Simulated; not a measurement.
# ZrS3: rattling a relaxed structure

It was relaxed at this level from a Materials Project cell.

Theory: DFT PBE, scalar-relativistic, plane waves, PAW. Cutoff 420 eV; k points 6×8×4 on the computed 8-atom cell (Γ-centred); Gaussian smearing, width 0.02 eV; no spin polarisation.

The cell below (8 atoms, space group P2_1/m (No. 11)) is relaxed within its symmetry.

```
Zr S
1.0
     5.19386    0.00000    0.03463
     0.00000    3.64971    0.00000
    -1.13076    0.00000    9.78437
Zr S
2 6
Direct
  0.27911 0.75000 0.64137
  0.72089 0.25000 0.35863
  0.88896 0.75000 0.19838
  0.11104 0.25000 0.80162
  0.23966 0.25000 0.45018
  0.76034 0.75000 0.54982
  0.51217 0.25000 0.80224
  0.48783 0.75000 0.19776
```

For the test it was strained at random (σ = 1.5 % a component), the atoms were moved at random (σ = 0.05 Å), and all was relaxed again on a coarse 4×4×2 mesh (in the run’s order of axes) with 0.10 eV smearing, with no symmetry imposed.

No dispersion correction is applied, so the spacing and binding between layers, chains or molecules are poorly described.

Question: Does it come back?

Answer: It returns, within 1 meV/atom of the unmoved cell on that mesh and with the same symmetry when read at 0.1 Å (P-1 at 0.01 Å, so small strains and shifts remain). No instability shows in this cell; modes of other wave vectors, which need another repeat, aren't tested.

Wall times with 8 atoms in the input, where recorded: PBE single point, 6.8 s; PBE cell relaxation (2 runs), 60 to 64 s each. They ran on one thread of Arm Neoverse V2. Launch command: `dft run input.yaml --threads 1 --pin off --max-ram 2560MiB --backend cpu --events-out ev --progress --plain --runs-dir out`. Each time covers all that its run computed. The hosts were shared, and the program was a development build.
